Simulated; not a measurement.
## K₃HS₂O₈: Electric field gradients

The cell is a computed structure from the Materials Project (it need not be an observed phase), atoms as given.

Space group C2/c (No. 15); a = 15.0110, b = 5.7769, c = 9.9482 Å, β = 102.85°.

```csv
site,Wyckoff,site symmetry,x,y,z
K1,4e,2,0.5000,0.2529,0.2500
K3,8f,1,0.6925,0.7295,0.1523
H,4b,-1,0.5000,0.0000,0.5000
S,8f,1,0.3841,0.2236,0.5370
O13,8f,1,0.3457,0.0222,0.5968
O17,8f,1,0.8730,0.9415,0.6085
O21,8f,1,0.4888,0.8205,0.0582
O25,8f,1,0.3474,0.7603,0.8860
```

One atom of each set is listed; the run and its k-mesh use a cell of 28 atoms with edges of 8.04, 8.04, 9.95 Å.

All values are calculated (DFT, PBE, plane waves and PAW, scalar-relativistic, 420 eV cutoff, Γ-centred 4×4×3 k-points, Fermi–Dirac smearing 0.02 eV), not measured.

V_zz is the principal component of the electric field gradient with the largest magnitude, η = (V_xx − V_yy)/V_zz and C_Q = eQV_zz/h.

41K: I = 3/2, Q = 73.40 mb; 2H: I = 1, Q = 2.858 mb; ³³S: I = 3/2, Q = -69.40 mb; O-17: I = 5/2, Q = -25.58 mb. Nuclear quadrupole moments: year-2017 set (Pyykkö).

| site | atoms | first shell | V_xx, V_yy, V_zz (10²¹ V/m²) | η | C_Q (MHz) |
| --- | --- | --- | --- | --- | --- |
| K1 | 2 | 10 O at 2.75–3.14 Å | 0.53, 0.97, -1.50 | 0.30 | -2.67 |
| K3 | 4 | 10 O at 2.88–3.42 Å; also 3 K at 3.69–3.81 Å | -0.23, -0.52, 0.75 | 0.38 | 1.34 |
| H | 2 | 2 O at 1.22 Å, angle 180° | 0.004, 0.34, -0.35 | 0.98 | -0.024 |
| S | 4 | 4 O at 1.47–1.56 Å | -1.34, -1.81, 3.15 | 0.15 | -5.29 |
| O13 | 4 | 1 S at 1.48 Å; also 4 K at 2.88–3.04 Å | -6.22, -6.90, 13.12 | 0.05 | -8.11 |
| O17 | 4 | 1 S at 1.47 Å; also 3 K at 2.75–3.05 Å | -6.29, -6.76, 13.05 | 0.04 | -8.07 |
| O21 | 4 | 1 H at 1.22 Å, 1 S at 1.56 Å, angle 108°; also 3 K at 3.04–3.14 Å | -3.05, -10.61, 13.66 | 0.55 | -8.45 |
| O25 | 4 | 1 S at 1.48 Å; also 4 K at 2.90–3.02 Å | -6.29, -6.89, 13.17 | 0.05 | -8.15 |

At O13, O17 and O25 V_zz points along its bond to S (within 1°) in each case. At O21 V_zz points along the longer of its two bonds, to S (within 11°).

Where η is near 1 the sign of V_zz means little.

Time and hardware: the run behind this (28 atoms in its input) needed 97 s of wall time on one thread of Arm Neoverse V2. Launch command: `dft run input.yaml --threads 1 --pin off --max-ram 2560MiB --backend cpu --events-out ev --progress --plain --runs-dir out`. The host was shared, and the program was a development build.
